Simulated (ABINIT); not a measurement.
TiSi:

```
Ti Si
1.0
     3.79895    0.00000    0.00000
     0.00000    1.80670    2.13948
     0.00000   -1.80670    2.13948
Ti Si
1 1
Direct
  0.00000 0.04484 0.04484
  0.50000 0.55666 0.55666
```

The cell comes from a database or a generator and needn't be the stable form of this composition.

```yaml
Program: ABINIT 10.8.3 (patched build)
Task: relaxation of cell and atoms
Functional: r2SCAN
Potentials_or_basis: JTH PAW PBE v2.0
Cutoff: 490 eV
k_mesh: 5 × 7 × 7
Occupations: fermi-dirac, width 0.05 eV
Spin: no spin polarisation
```

At the start: pressure -2.2 GPa; volume 14.68 Å³/atom.

**Question.** Where does the relaxation end?

**Answer.** Over 14 steps the energy falls by 7.3 meV/atom and the volume is 14.36 Å³/atom (-2.2 %); space group Cmmm (No. 65, to 0.05 Å).

The path:
```
step  energy change (eV)  largest force (eV/Å)  pressure (GPa)  volume (Å³)
   1              0.0000                0.0725           -2.25        29.37
   2             -0.0040                0.0794           -1.39        29.17
   3             -0.0110                0.0753            1.58        28.49
   4             -0.0123                0.0694            1.10        28.56
   5             -0.0143                0.0496            0.12        28.71
   6             -0.0144                0.0424           -0.07        28.74
   7             -0.0144                0.0341           -0.15        28.75
   8             -0.0147                0.0172           -0.15        28.75
   9             -0.0146                0.0100           -0.09        28.74
  10             -0.0148                0.0068           -0.01        28.73
  11             -0.0147                0.0050            0.03        28.73
  12             -0.0148                0.0042            0.02        28.73
  13             -0.0146                0.0003            0.04        28.73
  14             -0.0146                0.0006            0.01        28.73
```

Final structure:
```
Ti Si
1.0
     3.80335    0.00000    0.00000
     0.00000    1.83097    2.06273
     0.00000   -1.83097    2.06273
Ti Si
1 1
Direct
  0.00000 0.04901 0.04901
  0.50000 0.55249 0.55249
```

Caveat: the PAW data sets were made with another functional, which shifts forces and pressure a little.

Run time: the r2SCAN cell relaxation behind this (2 atoms in its input) took 8.8 min on one thread of Arm Neoverse V2. The command was `abinit run.abi > log 2>&1`. The host was shared with other jobs, which can slow a run.
